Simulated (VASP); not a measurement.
# HgS (F-43m) in VASP: further runs, part 3 of 3

VASP 6.6.1. The steps go on from the part before.

## (4) Relaxation of cell and atoms, PBE

INCAR

```
SYSTEM = HgS
PREC     = Accurate       ! precision mode
ENCUT    = 600            ! plane-wave cutoff, eV
EDIFF    = 1E-7           ! SCF threshold, eV
ISMEAR   = -1             ! smearing method
SIGMA    = 0.05           ! smearing width, eV
LREAL    = .FALSE.        ! projectors in reciprocal space
LASPH    = .TRUE.         ! aspherical terms in the spheres
NELM     = 60             ! most SCF steps
ALGO     = Fast           ! electronic algorithm
ISIF     = 3              ! what is computed and relaxed
LWAVE    = .FALSE.        ! write WAVECAR
LCHARG   = .FALSE.        ! write CHGCAR
GGA      = PE             ! functional
IBRION   = 2              ! ionic algorithm
NSW      = 40             ! ionic steps
EDIFFG   = -0.02          ! ionic threshold
```

KPOINTS

```
Automatic mesh
0
G
  6 6 6
  0 0 0
```

POSCAR

```
HgS
1.0
    0.0000000000      2.9258500000      2.9258500000
    2.9258500000      0.0000000000      2.9258500000
    2.9258500000      2.9258500000      0.0000000000
Hg S
1 1
Direct
    0.0000000000      0.0000000000      0.0000000000
    0.7500000000      0.7500000000      0.7500000000
```

Potentials or basis: VASP PAW PBE potentials, release 64 (Hg, S).

The run is started by

```
> cat potpaw_PBE.64/Hg/POTCAR potpaw_PBE.64/S/POTCAR > POTCAR
> mpirun -np 1 vasp_std > vasp.out
```

OUTCAR:

```text
SYSTEM = HgS
   PREC = Accurate
   ENCUT = 600
   EDIFF = 1E-7
   ISMEAR = -1
   LREAL = .FALSE.
   LASPH = .TRUE.
   NELM = 60
   ISIF = 3
   GGA = PE
   IBRION = 2
   NSW = 40
   EDIFFG = -0.02

 ion  position               nearest neighbor table
   1  0.000  0.000  0.000-   2 2.53   2 2.53   2 2.53   2 2.53
   2  0.750  0.750  0.750-   1 2.53   1 2.53   1 2.53   1 2.53

  LATTYP: Found a face centered cubic cell.
 ALAT       =     5.8517000000

  Lattice vectors:

 A1 = (   0.0000000000,   2.9258500000,   2.9258500000)
 A2 = (   2.9258500000,   0.0000000000,   2.9258500000)
 A3 = (   2.9258500000,   2.9258500000,   0.0000000000)

Analysis of symmetry for initial positions (statically):
=====================================================================
 Subroutine PRICEL returns:
 Original cell was already a primitive cell.

 Routine SETGRP: Setting up the symmetry group for a
 face centered cubic supercell.

 Subroutine GETGRP returns: Found 24 space group operations
 (whereof 24 operations were pure point group operations)
 out of a pool of 48 trial point group operations.

The static configuration has the point symmetry T_d .

Analysis of symmetry for dynamics (positions and initial velocities):
=====================================================================
 Subroutine PRICEL returns:
 Original cell was already a primitive cell.

 Routine SETGRP: Setting up the symmetry group for a
 face centered cubic supercell.

 Subroutine GETGRP returns: Found 24 space group operations
 (whereof 24 operations were pure point group operations)
 out of a pool of 48 trial point group operations.

The dynamic configuration has the point symmetry T_d .

 Subroutine INISYM returns: Found 24 space group operations
 (whereof 24 operations are pure point group operations),
 and found     1 'primitive' translations

[... 97 lines left out ...]
   NUPDOWN=      -1.0000    fix difference up-down
   EMIN   =  10.00;   EMAX   =-10.00  energy-range for DOS
   EFERMI =   0.00;   METHOD = LEGACY
   ISMEAR =    -1;   SIGMA  =   0.05  broadening in eV -4-tet -1-fermi 0-gaus
   EFERMI_NEDOS =   21; number of points for ismear=-14 and -15
   IALGO  =     68    algorithm
   IMIX   =      4    mixing-type and parameters
     AMIX     =   0.40;   BMIX     =  1.00
     AMIX_MAG =   1.60;   BMIX_MAG =  1.00
  volume/ion in A,a.u.               =      25.05       169.03
  Fermi-wavevector in a.u.,A,eV,Ry     =   1.163868  2.199391 18.430288  1.354588
  Thomas-Fermi vector in A             =   2.300412
   LORBIT       =      0    0 simple, 1 ext, 2 COOP (PROOUT), +10 PAW based schemes
   GGA     = PE    functional components
   LHFCALC =     F    Hartree Fock is set to
   AEXX    =    0.0000 exact exchange contribution
   IVDW    =     0    specifies the selected vdW correction
   LEPSILON=     F    determine dielectric tensor
   LRPA    =     F    only Hartree local field effects (RPA)
 conjugate gradient relaxation of ions
 non-spin polarized calculation
 RMM-DIIS sequential band-by-band and
  energy-cutoff  :      600.00
  volume of cell :       50.09
 maximum number of plane-waves:      1687
 NGX is ok and might be reduce to    36
   NGX = 17   NGY = 17   NGZ = 17

--------------------------------------- Ionic step        1  -------------------------------------------

 number of electron      18.0000000 magnetization

 Free energy of the ion-electron system (eV)
  ---------------------------------------------------
  ext. energy  EPLUGINS =         0.00000000
  ---------------------------------------------------
  free energy    TOTEN  =        -4.49740026 eV

  energy without entropy =       -4.49638674  energy(sigma->0) =       -4.49689350

------------------------ aborting loop because EDIFF is reached ----------------------------------------

  FORCE on cell =-STRESS in cart. coord.  units (eV):
  Direction    XX          YY          ZZ          XY          YZ          ZX
  --------------------------------------------------------------------------------------
  -------------------------------------------------------------------------------------
  Total        1.4588237      1.4588237      1.4588237     -0.0000000     -0.0000000      0.0000000
  in kB       46.6581201     46.6581201     46.6581201     -0.0000000     -0.0000000      0.0000000
  external PRESSURE =      46.6581201 kB  Pullay stress =       0.0000000 kB
[... 59 lines left out ...]
--------------------------------------- Ionic step        3  -------------------------------------------

 number of electron      18.0000002 magnetization

 Free energy of the ion-electron system (eV)
  ---------------------------------------------------
  ext. energy  EPLUGINS =         0.00000000
  ---------------------------------------------------
  free energy    TOTEN  =        -4.55107341 eV

  energy without entropy =       -4.54996267  energy(sigma->0) =       -4.55051804

 E-fermi :   1.4270     XC(G=0):  -8.9343

 val. band max:        1.3856760571   @ k =   0.0000   0.0000   0.0000
 cond. band min:       2.3712921768   @ k =   0.1667   0.0000   0.0000
 fundamental gap:      0.9856161197
 Fermi energy:         1.4270343389

 k-point     1 :       0.0000    0.0000    0.0000
  band No.  band energies     occupation
      1     -11.3459      2.00000
      2      -5.2655      2.00000
      3      -5.2655      2.00000
      4      -5.2655      2.00000
      5      -4.5030      2.00000
      6      -4.5030      2.00000
      7       0.8402      1.99998
      8       1.3857      1.39151
      9       1.3857      1.39151
     10       1.3857      1.39151
     11       7.5161      0.00000
     12       7.5161      0.00000
     13       7.5161      0.00000
[... 267 lines left out ...]
  FREE ENERGIE OF THE ION-ELECTRON SYSTEM (eV)
  ---------------------------------------------------
  free  energy   TOTEN  =        -4.5510734117 eV

  energy  without entropy=       -4.5499626665  energy(sigma->0) =       -4.55051804

 reached required accuracy - stopping structural energy minimisation
```

CONTCAR:

```text
HgS
   1.00000000000000
     0.0000000000000000    3.0008346115464168    3.0008346115464168
     3.0008346115464168   -0.0000000000000000    3.0008346115464168
     3.0008346115464168    3.0008346115464168    0.0000000000000000
  Hg              S
     1     1
Direct
     0.0000000000000000    0.0000000000000000    0.0000000000000000
     0.7500000000000000    0.7500000000000000    0.7500000000000000

  0.00000000E+00  0.00000000E+00  0.00000000E+00
  0.00000000E+00  0.00000000E+00  0.00000000E+00
```

Run time: 43 s. Hardware: 1 thread of AMD EPYC 9R14 (Zen 4), shared host; peak memory 0.18 GiB.

Results:

| Item | Value |
| --- | --- |
| Free energy | -4.5511 eV |
| Relaxed volume | 27.02 Å³/atom |
| Relaxed cell | a = 4.244 Å, b = 4.244 Å, c = 4.244 Å, α = 60.00°, β = 60.00°, γ = 60.00° |
| Space group after relaxing (to 0.05 Å) | F-43m (No. 216) |
| Energy gained by relaxing | 26.8 meV/atom |
| Ionic steps | 3 |
| Pressure after relaxing | 0.0 GPa |
| Band gap on the k mesh | none (metal or under the smearing width) |

Step by step:
| step | energy change (eV) | largest force (eV/Å) | pressure (GPa) | volume (Å³) |
| --- | --- | --- | --- | --- |
| 1 | 0.0000 | 0.0000 | 4.67 | 50.09 |
| 2 | -0.0475 | 0.0000 | -1.38 | 55.57 |
| 3 | -0.0537 | 0.0000 | 0.03 | 54.05 |

Final structure:
```
Hg S
1.0
     0.00000    3.00083    3.00083
     3.00083    0.00000    3.00083
     3.00083    3.00083    0.00000
Hg S
1 1
Direct
  0.00000 0.00000 0.00000
  0.75000 0.75000 0.75000
```

The run has no spin-orbit coupling, so splittings on Hg are missing. Zero-point motion and thermal expansion aren't in these numbers.

## (5) Relaxation of cell and atoms, PBE, spin-orbit coupling, no magnetisation

Changes to INCAR since step 4:

```diff
@@ -13,2 +13,7 @@
 LCHARG   = .FALSE.        ! write CHGCAR
+LNONCOLLINEAR= .TRUE.         ! non-collinear magnetism
+MAGMOM   = 0 0 0 0 0 0    ! initial moments
+LORBIT   = 11             ! projections on sites
+LSORBIT  = .TRUE.         ! spin-orbit coupling
+GGA_COMPAT= .FALSE.      
 GGA      = PE             ! functional
```

KPOINTS is that of step 4.

POSCAR is that of step 4.

The run is started by

```
> cat potpaw_PBE.64/Hg/POTCAR potpaw_PBE.64/S/POTCAR > POTCAR
> mpirun -np 1 vasp_ncl > vasp.out
```

Run time: 4.2 min. Hardware: 1 thread of AMD EPYC 9R14 (Zen 4), shared host; peak memory 0.38 GiB.

The run converged. Its results:

```yaml
Free_energy: -4.8245 eV
Relaxed_volume: 26.81 Å³/atom
Relaxed_cell: a = 4.233 Å, b = 4.233 Å, c = 4.233 Å, α = 60.00°, β = 60.00°, γ = 60.00°
Space_group_after_relaxing_to_0.05_Å: F-43m (No. 216)
Energy_gained_by_relaxing: 21.6 meV/atom
Ionic_steps: 3
Pressure_after_relaxing: 0.0 GPa
Valence_electrons_inside_the_program's_atomic_spheres: Hg 10.45; S 3.64
```

Step by step:
```csv
step,energy change (eV),largest force (eV/Å),pressure (GPa),volume (Å³)
1,0.0000,0.0000,4.17,50.09
2,-0.0381,0.0000,-1.19,54.98
3,-0.0432,0.0000,0.02,53.63
```

Final structure:
```cif
data_structure
_symmetry_space_group_name_H-M 'P 1'
_symmetry_Int_Tables_number 1
_cell_length_a 4.2329
_cell_length_b 4.2329
_cell_length_c 4.2329
_cell_angle_alpha 60.000
_cell_angle_beta 60.000
_cell_angle_gamma 60.000
_cell_volume 53.63
loop_
_atom_site_label
_atom_site_type_symbol
_atom_site_fract_x
_atom_site_fract_y
_atom_site_fract_z
_atom_site_occupancy
Hg1 Hg 0.00000 0.00000 0.00000 1
S1 S 0.75000 0.75000 0.75000 1
```

PBE usually gives volumes a little too large and moduli too small. Zero-point motion and thermal expansion aren't in these numbers.

## (6) For comparison

An earlier run on the cell as given: functional PBEsol; potentials or basis VASP PAW PBE potentials, release 64 (Hg, S); cutoff 520 eV; k mesh 8 × 8 × 8; occupations fermi-dirac, width 0.05 eV; no spin polarisation.

- Pressure: 1.2 GPa
- Band gap on the k mesh: none (metal or under the smearing width)

## (7) The runs side by side

```csv
task,level,spin,cell,k mesh,cutoff (eV),smearing,ladder,gap on the mesh (eV),pressure (GPa),relaxed volume (Å³/atom)
single point,PBE,off,as given,8 × 8 × 8,520,gaussian 0.03 eV,-,none,4.6,-
single point,PBE,off,as given,8 × 8 × 8,520,gaussian 0.012 eV,-,none,4.6,-
relaxation of cell and atoms,PBE,off,relaxed,6 × 6 × 6,600,fermi-dirac 0.05 eV,-,none,0.0,27.02
relaxation of cell and atoms,PBE,"SOC, no magnetisation",relaxed,6 × 6 × 6,600,fermi-dirac 0.05 eV,-,-,0.0,26.81
single point,PBEsol,off,as given,8 × 8 × 8,520,fermi-dirac 0.05 eV,free,none,1.2,-
```

Alike in all rows: potentials or basis VASP PAW PBE potentials, release 64 (Hg, S).

Every run on the cell as given and a fine mesh finds a metal. The pressure there spans 1.2 GPa (PBEsol) to 4.6 GPa (PBE); a positive pressure means that this level wants a larger cell, a negative one a smaller.

Caveats: the PAW data sets were made with another functional, which shifts forces and pressure a little (some runs).

Total energies depend on the potentials used, so only differences within one code and one set of settings carry meaning.
